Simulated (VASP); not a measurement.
HfS2: relaxation of cell and atoms with BEEF-vdW

Crystal: HfS2.

```
CELL_PARAMETERS angstrom
3.63966 0.00000 0.00000
-1.81983 3.15204 0.00000
0.00000 0.00000 6.05556
ATOMIC_POSITIONS crystal
Hf 0.00000 0.00000 0.00000
S 0.33333 0.66667 0.23605
S 0.66667 0.33333 0.76395
```

The cell is a database's computed one.

| Property | Result |
| --- | --- |
| Program | VASP 6.6.1 |
| Task | relaxation of cell and atoms |
| Functional | BEEF-vdW |
| Potentials or basis | VASP PAW PBE potentials, release 64 (Hf_pv, S) |
| Cutoff | 600 eV |
| k mesh | 8 × 8 × 5 |
| Occupations | fermi-dirac, width 0.05 eV |
| Spin | no spin polarisation |
| Further INCAR settings | ALGO = Normal; EDIFF = 1e-06; IBRION = 2; EDIFFG = -0.005; NSW = 40; ISIF = 3 |

- Relaxed volume: 24.16 Å³/atom
- Relaxed cell: a = 3.652 Å, b = 3.652 Å, c = 6.277 Å, α = 90.00°, β = 90.00°, γ = 120.00°
- Space group after relaxing (to 0.05 Å): P-3m1 (No. 164)
- Energy gained by relaxing: 3.7 meV/atom
- Ionic steps: 18
- Pressure after relaxing: 0.0 GPa
- Band gap on the k mesh: 1.36 eV, indirect (least direct gap 2.07 eV)

The path:
```tsv
step	energy change (eV)	largest force (eV/Å)	pressure (GPa)	volume (Å³)
1	0.0000	0.1818	1.66	69.47
2	0.0040	0.3465	-1.94	71.91
3	-0.0062	0.0545	0.00	70.52
4	-0.0062	0.0504	0.05	70.50
5	-0.0069	0.0570	0.07	70.59
6	-0.0083	0.0751	0.13	70.87
7	-0.0084	0.0831	0.16	70.98
8	-0.0090	0.0777	0.11	71.19
9	-0.0104	0.0622	-0.07	71.82
10	-0.0107	0.0293	-0.39	73.09
11	-0.0109	0.0416	-0.25	72.56
12	-0.0107	0.0744	0.41	72.42
13	-0.0111	0.0040	0.01	72.50
14	-0.0111	0.0035	0.01	72.50
15	-0.0111	0.0189	-0.12	72.53
16	-0.0111	0.0024	0.00	72.50
17	-0.0111	0.0004	0.01	72.50
18	-0.0111	0.0020	0.02	72.49
```

Final structure:
```yaml
crystal:
  lattice:
    - [3.65180, 0.00000, 0.00000]
    - [-1.82590, 3.16255, 0.00000]
    - [0.00000, 0.00000, 6.27684]
  atoms:
    - { symbol: Hf, position: [0.00000, 0.00000, 0.00000] }
    - { symbol: S, position: [0.33333, 0.66667, 0.22991] }
    - { symbol: S, position: [0.66667, 0.33333, 0.77009] }
```

Levels at points of the mesh, in eV from the valence-band top:
```tsv
k point	band 9	band 10	band 11	band 12	band 13	band 14
(0.00, 0.00, 0.00)	-0.15	0.00	0.00	2.15	2.15	2.79
(0.50, 0.00, 0.00)	-2.22	-1.54	-1.10	1.47	4.09	4.14
```

Run time: 13 min on 1 thread of Intel(R) Xeon(R) 6975P-C (Granite Rapids), on a shared host, peak memory 0.48 GiB.

Caveat: the PAW data sets were made with another functional, which shifts forces and pressure a little; spin-orbit coupling is left out, which moves the levels of the heavy elements; an odd mesh through Γ misses points on the zone boundary, where band edges often lie.
